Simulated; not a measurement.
Runs of the program on Ti. Symmetry: Fm-3m, No. 225, cubic system. The conventional cell has a = 4.060 Å, b = 4.060 Å, c = 4.060 Å, α = 90.00°, β = 90.00°, γ = 90.00°. Ti (site symmetry m-3m) is surrounded by 12 Ti at 2.87 Å. This isn't the form of Ti at room conditions, which is hcp.

```csv
task,level,potentials or basis,spin,cutoff (eV),smearing,pressure (GPa),V0 of scaled cells (Å³/atom),B0 (GPa)
single point,r2SCAN,"all-electron LAPW, scalar-relativistic","collinear, random start",225,gaussian 0.05 eV,(b),-,-
band structure,PBEsol,"all-electron LAPW, inner shells corrected to Dirac's equation",off,224,fermi-dirac 0.05 eV,(a),-,-
band structure,LDA,"all-electron LAPW, scalar-relativistic",off,224,fermi-dirac 0.05 eV,-5.1,-,-
equation of state,PBEsol,"all-electron LAPW, scalar-relativistic",off,-,fermi-dirac 0.05 eV,-,16.65,114
equation of state,LDA,"all-electron LAPW, scalar-relativistic",off,-,fermi-dirac 0.05 eV,-,15.99,124
```

Alike in all rows: cell as given; k mesh 11 × 11 × 11; basis error allowed 0.001 eV/atom.

Fill in the values left out.

(a) -0.5; (b) 4.2.

Not every run made on this cell is shown here.

Time and hardware: 5 timed runs behind this needed 2.7 to 45 s of wall time each (median 16 s), on one thread of various AMD EPYC and Arm Neoverse processors. Of these: LDA band structure, 2.7 s; r2SCAN single point, 45 s. The times give a sense of scale, and aren't a controlled comparison. The hosts were shared, and the program was a development build.
